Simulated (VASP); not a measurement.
# Cu3Au (Pm-3m) in VASP: further runs

The runs below take Cu3Au through single point, with r2SCAN.

Program: VASP 6.6.1. These are calculated values, not measurements. Logs are shortened: lines on timing, memory, paths and dates and some standing lists are left out, and cuts for length are marked.

### 1 The cell of the first run

The structure is cubic, space group Pm-3m (No. 221). The conventional cell has a = 3.715 Å, b = 3.715 Å, c = 3.715 Å, α = 90.00°, β = 90.00°, γ = 90.00°. Within 3.5 Å of Au (site symmetry m-3m) lie 12 Cu at 2.63 Å. Within 3.5 Å of Cu (site symmetry 4/mmm) lie 4 Au at 2.63 Å and 8 Cu at 2.63 Å.

### 2 Single point, r2SCAN

POSCAR reads:

```
Cu3Au
1.0
    3.7148985725      0.0000000000      0.0000000000
    0.0000000000      3.7148985725      0.0000000000
    0.0000000000      0.0000000000      3.7148985725
Au Cu
1 3
Direct
    0.0000000000      0.0000000000      0.0000000000
    0.5000000000      0.5000000000      0.0000000000
    0.5000000000      0.0000000000      0.5000000000
    0.0000000000      0.5000000000      0.5000000000
```

INCAR.step1 reads:

```
SYSTEM = Cu3Au
PREC = Accurate
ENCUT = 520
ISMEAR = -1
SIGMA = 0.05
LREAL = .FALSE.
LASPH = .TRUE.
NELM = 100
NBANDS = 30
GGA = PE
ALGO = Normal
EDIFF = 1E-4
LWAVE = .TRUE.
LCHARG = .FALSE.
```

INCAR.step2 reads:

```
SYSTEM = Cu3Au
PREC = Accurate
ENCUT = 520
EDIFF = 1E-7
ISMEAR = -1
SIGMA = 0.05
LREAL = .FALSE.
LASPH = .TRUE.
NELM = 100
ALGO = Normal
ISIF = 2
LWAVE = .FALSE.
LCHARG = .TRUE.
METAGGA = R2SCAN
LMIXTAU = .TRUE.
LELF = .TRUE.
LVHAR = .TRUE.
NBANDS = 30
ISTART = 1
```

KPOINTS reads:

```
Automatic mesh
0
G
  8 8 8
  0 0 0
```

Potentials or basis: VASP PAW PBE potentials, release 64 (Au, Cu).

The run is started by

```sh
$ cat potpaw_PBE.64/Au/POTCAR potpaw_PBE.64/Cu/POTCAR > POTCAR
$ cp INCAR.step1 INCAR
$ mpirun -np 1 vasp_std > vasp.out
$ cp INCAR.step2 INCAR
$ mpirun -np 1 vasp_std > vasp.out
```

OUTCAR:

```text
SYSTEM = Cu3Au
   PREC = Accurate
   ENCUT = 520
   EDIFF = 1E-7
   ISMEAR = -1
   LREAL = .FALSE.
   LASPH = .TRUE.
   NELM = 100
   ISIF = 2
   METAGGA = R2SCAN
   ISTART = 1

 ion  position               nearest neighbor table
   1  0.000  0.000  0.000-   2 2.63   3 2.63   4 2.63   3 2.63   4 2.63   2 2.63   4 2.63   4 2.63
                             2 2.63   3 2.63   3 2.63   2 2.63
   2  0.500  0.500  0.000-   1 2.63   3 2.63   4 2.63   3 2.63   4 2.63   1 2.63   3 2.63   3 2.63
                             1 2.63   4 2.63   4 2.63   1 2.63
   3  0.500  0.000  0.500-   1 2.63   2 2.63   4 2.63   1 2.63   2 2.63   2 2.63   4 2.63   2 2.63
                             1 2.63   4 2.63   1 2.63   4 2.63
   4  0.000  0.500  0.500-   1 2.63   2 2.63   3 2.63   1 2.63   2 2.63   1 2.63   3 2.63   1 2.63
                             2 2.63   3 2.63   2 2.63   3 2.63

  LATTYP: Found a simple cubic cell.
 ALAT       =     3.7148985725

  Lattice vectors:

 A1 = (   3.7148985725,   0.0000000000,   0.0000000000)
 A2 = (   0.0000000000,   3.7148985725,   0.0000000000)
 A3 = (   0.0000000000,   0.0000000000,   3.7148985725)

Analysis of symmetry for initial positions (statically):
=====================================================================
 Subroutine PRICEL returns:
 Original cell was already a primitive cell.

 Routine SETGRP: Setting up the symmetry group for a
 simple cubic supercell.

 Subroutine GETGRP returns: Found 48 space group operations
 (whereof 48 operations were pure point group operations)
 out of a pool of 48 trial point group operations.

The static configuration has the point symmetry O_h .

Analysis of symmetry for dynamics (positions and initial velocities):
=====================================================================
 Subroutine PRICEL returns:
 Original cell was already a primitive cell.

 Routine SETGRP: Setting up the symmetry group for a
 simple cubic supercell.

 Subroutine GETGRP returns: Found 48 space group operations
 (whereof 48 operations were pure point group operations)
 out of a pool of 48 trial point group operations.

The dynamic configuration has the point symmetry O_h .

 Subroutine INISYM returns: Found 48 space group operations
 (whereof 48 operations are pure point group operations),
 and found     1 'primitive' translations

----------------------------------------------------------------------------------------

                                     Primitive cell
[... 94 lines left out ...]
   NELM   =    100;   NELMIN=  2; NELMDL=  0     # of ELM steps
   EDIFF  = 0.1E-06   stopping-criterion for ELM
   LREAL  =      F    real-space projection
   EDIFFG = 0.1E-05   stopping-criterion for IOM
   NSW    =      0    number of steps for IOM
   IBRION =     -1    ionic relax: 0-MD 1-quasi-New 2-CG
   NFREE  =      0    steps in history (QN), initial steepest desc. (CG)
   ISIF   =      2    stress and relaxation
   ISYM   =      2    0-nonsym 1-usesym 2-fastsym
   POTIM  = 0.5000    time-step for ionic-motion
   TEBEG  =    0.0;   TEEND  =   0.0 temperature during run
   PSTRESS=    0.0 pullay stress
   NELECT =      44.0000    total number of electrons
   NUPDOWN=      -1.0000    fix difference up-down
   EMIN   =  10.00;   EMAX   =-10.00  energy-range for DOS
   EFERMI =   0.00;   METHOD = LEGACY
   ISMEAR =    -1;   SIGMA  =   0.05  broadening in eV -4-tet -1-fermi 0-gaus
   EFERMI_NEDOS =   21; number of points for ismear=-14 and -15
   IALGO  =     38    algorithm
   IMIX   =      4    mixing-type and parameters
     AMIX     =   0.40;   BMIX     =  1.00
     AMIX_MAG =   1.60;   BMIX_MAG =  1.00
  volume/ion in A,a.u.               =      12.82        86.49
  Fermi-wavevector in a.u.,A,eV,Ry     =   1.555770  2.939979 32.931823  2.420421
  Thomas-Fermi vector in A             =   2.659663
   LORBIT       =      0    0 simple, 1 ext, 2 COOP (PROOUT), +10 PAW based schemes
   METAGGA = R2SCAN    functional components
   LHFCALC =     F    Hartree Fock is set to
   AEXX    =    0.0000 exact exchange contribution
   IVDW    =     0    specifies the selected vdW correction
   LEPSILON=     F    determine dielectric tensor
   LRPA    =     F    only Hartree local field effects (RPA)
 non-spin polarized calculation
  energy-cutoff  :      520.00
  volume of cell :       51.27
 maximum number of plane-waves:      1406
 NGX is ok and might be reduce to    28
   NGX = 13   NGY = 13   NGZ = 13

 number of electron      44.0000098 magnetization

 Free energy of the ion-electron system (eV)
  ---------------------------------------------------
  ext. energy  EPLUGINS =         0.00000000
  ---------------------------------------------------
  free energy    TOTEN  =       -83.24745769 eV

  energy without entropy =      -83.23535619  energy(sigma->0) =      -83.24140694

 E-fermi :   8.5657     XC(G=0): -13.8559

 val. band max:        8.5202162673   @ k =   0.3750   0.3750   0.1250
 cond. band min:       8.5933659001   @ k =   0.2500   0.2500   0.0000
 fundamental gap:      0.0731496328
 Fermi energy:         8.5656802084

 k-point     1 :       0.0000    0.0000    0.0000
  band No.  band energies     occupation
      1      -1.7066      2.00000
      2       1.6095      2.00000
      3       1.6095      2.00000
      4       2.4818      2.00000
      5       2.4818      2.00000
      6       2.4818      2.00000
[... 781 lines left out ...]
     29      20.4529      0.00000
     30      21.0554      0.00000

 [... further k-points ...]

------------------------ aborting loop because EDIFF is reached ----------------------------------------

  FORCE on cell =-STRESS in cart. coord.  units (eV):
  Direction    XX          YY          ZZ          XY          YZ          ZX
  --------------------------------------------------------------------------------------
  -------------------------------------------------------------------------------------
  Total        1.1387128      1.1387128      1.1387128     -0.0000000     -0.0000000     -0.0000000
  in kB       35.5863886     35.5863886     35.5863886     -0.0000000     -0.0000000     -0.0000000
  external PRESSURE =      35.5863886 kB  Pullay stress =       0.0000000 kB

 VOLUME and BASIS-vectors are now :
 -----------------------------------------------------------------------------
  energy-cutoff  :      520.00
  volume of cell :       51.27
      direct lattice vectors                 reciprocal lattice vectors
     3.714898573  0.000000000  0.000000000     0.269186353  0.000000000  0.000000000
     0.000000000  3.714898573  0.000000000     0.000000000  0.269186353  0.000000000
     0.000000000  0.000000000  3.714898573     0.000000000  0.000000000  0.269186353

 POSITION                                       TOTAL-FORCE (eV/Angst)
 -----------------------------------------------------------------------------------
      0.00000      0.00000      0.00000         0.000000      0.000000      0.000000
      1.85745      1.85745      0.00000         0.000000      0.000000      0.000000
      1.85745      0.00000      1.85745         0.000000      0.000000      0.000000
      0.00000      1.85745      1.85745         0.000000      0.000000      0.000000
 -----------------------------------------------------------------------------------
    total drift:                                0.000000      0.000000      0.000000

  FREE ENERGIE OF THE ION-ELECTRON SYSTEM (eV)
  ---------------------------------------------------
  free  energy   TOTEN  =       -83.2474576909 eV

  energy  without entropy=      -83.2353561855  energy(sigma->0) =      -83.24140694
```

OSZICAR.step1:

```text
N       E                     dE             d eps       ncg     rms          rms(c)
DAV:   1     0.361432134488E+03    0.36143E+03   -0.20142E+04  2276   0.241E+03
DAV:   2     0.162397250629E+02   -0.34519E+03   -0.32671E+03  2100   0.414E+02
DAV:   3    -0.163786567764E+02   -0.32618E+02   -0.30875E+02  2374   0.160E+02
DAV:   4    -0.171764581041E+02   -0.79780E+00   -0.79610E+00  2772   0.312E+01
DAV:   5    -0.171905743731E+02   -0.14116E-01   -0.14115E-01  3098   0.313E+00    0.162E+01
DAV:   6    -0.155927993170E+02    0.15978E+01   -0.19301E+01  2464   0.101E+02    0.721E+00
DAV:   7    -0.145739980433E+02    0.10188E+01   -0.54551E+00  2520   0.754E+01    0.524E+00
DAV:   8    -0.145312955582E+02    0.42702E-01   -0.31134E-01  3270   0.788E+00    0.342E+00
DAV:   9    -0.145232071551E+02    0.80884E-02   -0.11453E-01  3392   0.852E+00    0.190E+00
DAV:  10    -0.145069523806E+02    0.16255E-01   -0.53423E-02  3348   0.577E+00    0.206E-01
DAV:  11    -0.145072081845E+02   -0.25580E-03   -0.43339E-03  3124   0.747E-01    0.143E-01
DAV:  12    -0.145071548153E+02    0.53369E-04   -0.12080E-04  1544   0.135E-01
   1 F= -.14507155E+02 E0= -.14500576E+02  d E =-.131580E-01
```

Wall time 1.9 min (1 thread of Intel Xeon Platinum 8559C (Emerald Rapids), shared host); peak memory 0.19 GiB.

What came out:

| Property | Result |
| --- | --- |
| Free energy | -83.2475 eV |
| Pressure | 3.6 GPa |
| Band gap on the k mesh | zero (bands 22 and 23 overlap by 2.44 eV) |

Levels at points of the mesh, in eV from the Fermi level:
| k point | band 18 | band 19 | band 20 | band 21 | band 22 | band 23 | band 24 | band 25 | band 26 | band 27 |
| --- | --- | --- | --- | --- | --- | --- | --- | --- | --- | --- |
| (0.00, 0.00, 0.00) | -1.74 | -1.56 | -1.56 | -1.56 | 1.24 | 1.24 | 1.24 | 6.29 | 8.12 | 8.12 |
| (0.50, 0.00, 0.00) | -2.49 | -2.25 | -2.17 | -1.74 | -1.57 | 6.04 | 6.04 | 6.92 | 6.92 | 7.65 |
| (0.50, 0.50, 0.00) | -2.56 | -2.45 | -2.39 | -0.64 | -0.64 | -0.53 | 0.31 | 8.96 | 10.07 | 10.07 |
| (0.50, 0.50, 0.50) | -1.82 | -1.82 | -1.82 | -1.28 | -1.20 | -1.20 | -1.20 | 2.55 | 4.48 | 4.48 |

Caveat: the cell stands under pressure; the PAW data sets were made with another functional, which shifts forces and pressure a little; spin-orbit coupling is left out, which moves the levels of the heavy elements.

### 3 Single point, r2SCAN

This run uses another cell than the first one, of 13.08 Å³/atom.

POSCAR reads:

```
Cu3Au
1.0
    3.7400000000      0.0000000000      0.0000000000
    0.0000000000      3.7400000000      0.0000000000
    0.0000000000      0.0000000000      3.7400000000
Au Cu
1 3
Direct
    0.0000000000      0.0000000000      0.0000000000
    0.5000000000      0.5000000000      0.0000000000
    0.5000000000      0.0000000000      0.5000000000
    0.0000000000      0.5000000000      0.5000000000
```

INCAR.step1 reads:

```
SYSTEM = Cu3Au
ALGO     = Normal         ! electronic algorithm
EDIFF    = 1E-4           ! SCF threshold, eV
ENCUT    = 520            ! plane-wave cutoff, eV
GGA      = PE             ! functional
ISMEAR   = -1             ! smearing method
LASPH    = .TRUE.         ! aspherical terms in the spheres
LCHARG   = .FALSE.        ! write CHGCAR
LREAL    = .FALSE.        ! projectors in reciprocal space
LWAVE    = .TRUE.         ! write WAVECAR
NBANDS   = 30             ! bands
NELM     = 60             ! most SCF steps
PREC     = Accurate       ! precision mode
SIGMA    = 0.05           ! smearing width, eV
```

INCAR.step2 reads:

```
SYSTEM = Cu3Au
ALGO     = Normal         ! electronic algorithm
EDIFF    = 1E-7           ! SCF threshold, eV
ENCUT    = 520            ! plane-wave cutoff, eV
ISIF     = 2              ! what is computed and relaxed
ISMEAR   = -1             ! smearing method
ISTART   = 1            
LASPH    = .TRUE.         ! aspherical terms in the spheres
LCHARG   = .FALSE.        ! write CHGCAR
LMIXTAU  = .TRUE.       
LREAL    = .FALSE.        ! projectors in reciprocal space
LWAVE    = .FALSE.        ! write WAVECAR
METAGGA  = R2SCAN         ! meta-GGA
NBANDS   = 30             ! bands
NELM     = 60             ! most SCF steps
PREC     = Accurate       ! precision mode
SIGMA    = 0.05           ! smearing width, eV
```

KPOINTS reads:

```
k-points
0
G
  8 8 8
  0 0 0
```

Potentials or basis: VASP PAW PBE potentials, release 64 (Au, Cu).

The run is started by

```sh
$ cat potpaw_PBE.64/Au/POTCAR potpaw_PBE.64/Cu/POTCAR > POTCAR
$ cp INCAR.step1 INCAR
$ mpirun -np 1 vasp_std > vasp.out
$ cp INCAR.step2 INCAR
$ mpirun -np 1 vasp_std > vasp.out
```

Wall time 2 min (1 thread of Intel Xeon Platinum 8559C (Emerald Rapids), shared host); peak memory 0.19 GiB.

Results (log left out):

- Free energy: -83.2602 eV
- Pressure: 0.1 GPa
- Band gap on the k mesh: zero (bands 22 and 23 overlap by 2.39 eV)

Levels at points of the mesh, in eV from the Fermi level:
```csv
k point,band 20,band 21,band 22,band 23,band 24,band 25
"(0.00, 0.00, 0.00)",-1.55,-1.55,1.27,1.27,1.27,6.16
"(0.50, 0.00, 0.00)",-2.12,-1.71,-1.55,5.98,5.98,6.84
"(0.50, 0.50, 0.00)",-2.34,-0.63,-0.63,-0.54,0.29,8.87
"(0.50, 0.50, 0.50)",-1.79,-1.19,-1.12,-1.12,-1.12,2.46
```

Caveat: the PAW data sets were made with another functional, which shifts forces and pressure a little; spin-orbit coupling is left out, which moves the levels of the heavy elements.
